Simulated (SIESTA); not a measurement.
Set up this calculation in SIESTA 5.4.2, as the native input.

```
Task                : single point
Functional          : PBE
Potentials or basis : PseudoDojo 0.4 standard (PBE files)
Basis               : DZP (energy shift 0.003 Ry; two zetas on semicore shells)
Grid cutoff         : 800 Ry
Energy shift        : 0.003 Ry
k mesh              : 10 × 10 × 6
Occupations         : fermi-dirac, width 0.05 eV
Spin                : no spin polarisation
```

NbW:

```
W Nb
1.0
     1.61743   -2.27363    0.00000
     1.61743    2.27363    0.00000
     0.00000    0.00000    4.59849
W Nb
1 1
Direct
  0.50000 0.50000 0.50000
  0.00000 0.00000 0.00000
```

The cell comes from a database or a generator and needn't be the stable form of this composition.

These files were run (other wordings do the same):

NbW.fdf

```
SystemName                      NbW
SystemLabel                     NbW
NumberOfSpecies                 2
NumberOfAtoms                   2
%block ChemicalSpeciesLabel
  1  74 W
  2  41 Nb
%endblock ChemicalSpeciesLabel

LatticeConstant                 1.0 Ang
%block LatticeVectors
     1.6174292500    -2.2736268592     0.0000000000
     1.6174292500     2.2736268592     0.0000000000
     0.0000000000     0.0000000000     4.5984946638
%endblock LatticeVectors
AtomicCoordinatesFormat         Fractional
%block AtomicCoordinatesAndAtomicSpecies
     0.5000000000     0.5000000000     0.5000000000  1  W
     0.0000000000     0.0000000000     0.0000000000  2  Nb
%endblock AtomicCoordinatesAndAtomicSpecies

%block kgrid.MonkhorstPack
   10   0   0  0.0
    0  10   0  0.0
    0   0   6  0.0
%endblock kgrid.MonkhorstPack
XC.Functional                   GGA
XC.Authors                      PBE
PAO.BasisSize                   DZP
PAO.EnergyShift                 0.003 Ry
Mesh.Cutoff                     800 Ry
OccupationFunction              FD
ElectronicTemperature           0.05 eV
MaxSCFIterations                120
SCF.MustConverge                false
SCF.Mixer.Method                Pulay
SCF.Mixer.Weight                0.25
SCF.Mixer.History               8
SCF.DM.Tolerance                5.0e-05
SCF.H.Tolerance                 1.0e-03 eV
WriteForces                     true
Charge.Mulliken                 end
Charge.Hirshfeld                end
Charge.Voronoi                  end
SaveRho                         true
SaveElectrostaticPotential      true
%block PAO.Basis
  W 5
  n=5 0 2
    3.045 0.000
  n=6 0 2
    7.641 0.000
  n=5 1 2
    3.655 0.000
  n=6 1 1
    7.641
  n=5 2 2
    6.655 0.000
  Nb 5
  n=4 0 2
    3.366 0.000
  n=5 0 2
    9.205 0.000
  n=4 1 2
    3.905 0.000
  n=5 1 1
    9.205
  n=4 2 2
    7.356 0.000
%endblock PAO.Basis
```

Potentials or basis: PseudoDojo 0.4 standard (PBE files), DZP (energy shift 0.003 Ry; two zetas on semicore shells).

The run is started by

```console
$ siesta < NbW.fdf > NbW.out 2>&1
```

It gave:

The pressure is 3.2 GPa and the band gap on the k mesh is none (metal or under the smearing width). The hirshfeld charges are W -0.02; Nb +0.02 e.

Caveat: Mulliken charges of long-ranged orbitals can have an unphysical sign; short orbitals over semicore shells can move pressures by several GPa; the basis of atomic orbitals isn't converged, which shifts pressures, moduli and gaps.

Wall time 99 s on 1 thread of Intel(R) Xeon(R) Platinum 8488C (Sapphire Rapids), on a shared host, peak memory 0.4 GiB.
